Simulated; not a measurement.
# CuWO4: two electronic states of one cell

An SCF can end in more than one state. Here CuWO4, a database structure at a slightly changed volume, is run from each state found earlier: which lies lowest, and what else changes?

Program: an electronic-structure code. Level of theory: DFT, PBE, with U_eff = 1.12 eV on W d, plane waves, PAW. These are calculated values, not measurements.

### Step 1. The system as given

Cell: a = 4.699 Å, b = 5.837 Å, c = 4.880 Å, α = 91.64°, β = 92.39°, γ = 82.93°. First neighbours, in Å of the first eight atoms: W1: 6 O at 1.77 to 2.21; W2: 6 O at 1.77 to 2.21; Cu3: 4 O at 1.95 to 2.00; Cu4: 4 O at 1.95 to 2.00; O5: 1 W at 1.77, 1 Cu at 1.95; O6: 1 W at 1.77, 1 Cu at 1.95; O7: 1 Cu at 1.96, 2 W at 2.00 to 2.03; O8: 1 Cu at 1.96, 2 W at 2.00 to 2.03.

As a file:

```
W Cu O
1.0
     4.69867    0.00000    0.00000
     0.71837    5.79218    0.00000
    -0.20350   -0.11549    4.87420
W Cu O
2 2 8
Direct
  0.02109 0.17346 0.25401
  0.97891 0.82654 0.74599
  0.49560 0.65960 0.24560
  0.50440 0.34040 0.75440
  0.25100 0.35430 0.42600
  0.74900 0.64570 0.57400
  0.21700 0.88250 0.43000
  0.78300 0.11750 0.57000
  0.73400 0.38030 0.09600
  0.26600 0.61970 0.90400
  0.78300 0.90750 0.05300
  0.21700 0.09250 0.94700
```

The states: A, Cu3 down, Cu4 up (collinear spin); B, Cu3 up, Cu4 up (collinear spin). Each run reads its own saved solution as saved_state.

### Step 2. Run from state A

The input, input.yaml:

```yaml
crystal:
  lattice:
    - [4.69866923, 0.0, 0.0]
    - [0.71837098, 5.79218317, 0.0]
    - [-0.20349891, -0.11549019, 4.8741963]
  atoms:
    - { symbol: W, position: [0.02109, 0.17346, 0.25401] }
    - { symbol: W, position: [0.97891, 0.82654, 0.74599] }
    - { symbol: Cu, position: [0.4956, 0.6596, 0.2456] }
    - { symbol: Cu, position: [0.5044, 0.3404, 0.7544] }
    - { symbol: O, position: [0.251, 0.3543, 0.426] }
    - { symbol: O, position: [0.749, 0.6457, 0.574] }
    - { symbol: O, position: [0.217, 0.8825, 0.43] }
    - { symbol: O, position: [0.783, 0.1175, 0.57] }
    - { symbol: O, position: [0.734, 0.3803, 0.096] }
    - { symbol: O, position: [0.266, 0.6197, 0.904] }
    - { symbol: O, position: [0.783, 0.9075, 0.053] }
    - { symbol: O, position: [0.217, 0.0925, 0.947] }
  symmetry: { detect: false, time_reversal: true }
kpoints:
  mp_grid: { grid: [4, 3, 4], shift: [0.5, 0.0, 0.0] }
magnetization:
  spin_polarized: true
scf:
  occupations: { method: fermi_dirac }
  lower_state_search: "off"
  max_iter: 200
hamiltonian:
  pseudopotentials: { kind: paw }
  xc: pbe
  hubbard:
    projectors: all-electron-ortho-atomic
    sites: [{ species: W, l: d, u_eff: 1.12 }]
basis:
  ecutwfc: 420
  fft_grid_basis: typed
output:
  forces: true
  stress: true
  eigenvalues: true
  bader: true
  populations: true
  elf: true
  write_potential: true
  volumetric_format: npy
  dos:
    e_range: [-12, 8]
    de: 0.05
    projected: { site_lists: { Cu: [Cu], O: [O], W: [W] } }
checkpoint:
  read: saved_state
```

### Step 4. Run from state B

The input, input.yaml:

```yaml
crystal:
  lattice:
    - [4.69866923, 0.0, 0.0]
    - [0.71837098, 5.79218317, 0.0]
    - [-0.20349891, -0.11549019, 4.8741963]
  atoms:
    - { symbol: W, position: [0.02109, 0.17346, 0.25401], spin: 0.0 }
    - { symbol: W, position: [0.97891, 0.82654, 0.74599], spin: 0.0 }
    - { symbol: Cu, position: [0.4956, 0.6596, 0.2456], spin: 0.07 }
    - { symbol: Cu, position: [0.5044, 0.3404, 0.7544], spin: 0.07 }
    - { symbol: O, position: [0.251, 0.3543, 0.426], spin: 0.6 }
    - { symbol: O, position: [0.749, 0.6457, 0.574], spin: 0.6 }
    - { symbol: O, position: [0.217, 0.8825, 0.43], spin: 0.6 }
    - { symbol: O, position: [0.783, 0.1175, 0.57], spin: 0.6 }
    - { symbol: O, position: [0.734, 0.3803, 0.096], spin: 0.6 }
    - { symbol: O, position: [0.266, 0.6197, 0.904], spin: 0.6 }
    - { symbol: O, position: [0.783, 0.9075, 0.053], spin: 0.6 }
    - { symbol: O, position: [0.217, 0.0925, 0.947], spin: 0.6 }
kpoints:
  mp_grid: { grid: [4, 3, 4], shift: [0.5, 0.0, 0.0] }
magnetization:
  spin_polarized: true
scf:
  occupations: { method: fermi_dirac }
  lower_state_search: "off"
  max_iter: 200
hamiltonian:
  pseudopotentials: { kind: paw }
  xc: pbe
  hubbard:
    projectors: all-electron-ortho-atomic
    sites: [{ species: W, l: d, u_eff: 1.12 }]
basis:
  ecutwfc: 420
  fft_grid_basis: typed
output:
  forces: true
  stress: true
  eigenvalues: true
  bader: true
  populations: true
  elf: true
  write_potential: true
  volumetric_format: npy
  dos:
    e_range: [-12, 8]
    de: 0.05
    projected: { site_lists: { Cu: [Cu], O: [O], W: [W] } }
checkpoint:
  read: saved_state
```

(Steps that only read results are left out.)

**Question.** What will these runs give? Wanted: for each run, free energy; largest site moment; size of the net moment; gap; pressure; largest force.

**Answer**, as computed:

| state | free energy (meV/atom) | largest site moment (μB) | size of the net moment (μB/cell) | gap (eV) | pressure (GPa) | largest force (eV/Å) | SCF cycles |
| --- | --- | --- | --- | --- | --- | --- | --- |
| A | 0.0 | 0.58 | 0.00 | 0.50 | 7.1 | 0.60 | 10 |
| B | 3.8 | 0.60 | 1.90 | 0.23 | 7.1 | 0.63 | 11 |

State A lies lowest, 3.8 meV per atom under state B. Every run converged, so convergence alone does not show that a state is the lowest.

Keep in mind: a band edge lies within two smearing widths of the Fermi level; the gap is not wide against the smearing.

Timing: of two timed runs behind this (inputs of 12 atoms), the shorter needed 1.7 min of wall time and the longer 1.9 min, on 2 threads (processor not recorded). The program was a development build.
